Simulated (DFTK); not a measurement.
Crystal: HfOs.

```
CELL_PARAMETERS angstrom
3.23900 0.00000 0.00000
0.00000 3.23900 0.00000
0.00000 0.00000 3.23900
ATOMIC_POSITIONS crystal
Os 0.50000 0.50000 0.50000
Hf 0.00000 0.00000 0.00000
```

* Program: DFTK 0.8.2
* Task: single point
* Functional: PBE
* Potentials or basis: dojo.nc.sr.pbe.v0_4_1.standard.upf (PBE)
* Cutoff: 1007 eV
* k mesh: 8 × 8 × 8
* Occupations: fermi-dirac, width 0.05 eV
* Spin: no spin polarisation

On this cell: pressure 4.3 GPa; largest force zero by symmetry; band gap on the k mesh none (metal or under the smearing width).

The same run follows on a disturbed copy (atoms moved at random, drawn with an rms of 0.05 Å):

```
CELL_PARAMETERS angstrom
3.23900 0.00000 0.00000
0.00000 3.23900 0.00000
0.00000 0.00000 3.23900
ATOMIC_POSITIONS crystal
Os 0.50224 0.49180 0.49271
Hf 0.99492 0.99331 0.99091
```

What changes?

The energy (extrapolated to zero smearing) moves by +1.3 meV/atom; pressure 4.4 GPa; largest force 0.212 eV/Å; band gap on the k mesh none (metal or under the smearing width).

Forces in eV/Å, atoms in the order of the input:
```
Os  -0.202  0.042 -0.050
Hf   0.202 -0.042  0.050
```

Run times: of two timed runs behind this (PBE single point; inputs of 2 atoms), the shorter took 1.9 min of wall time and the longer 20 min, on one thread of Intel Xeon Platinum 8488C (Sapphire Rapids). Launch command: `julia --threads=1 run.jl`. The hosts were shared, so the times are rough.
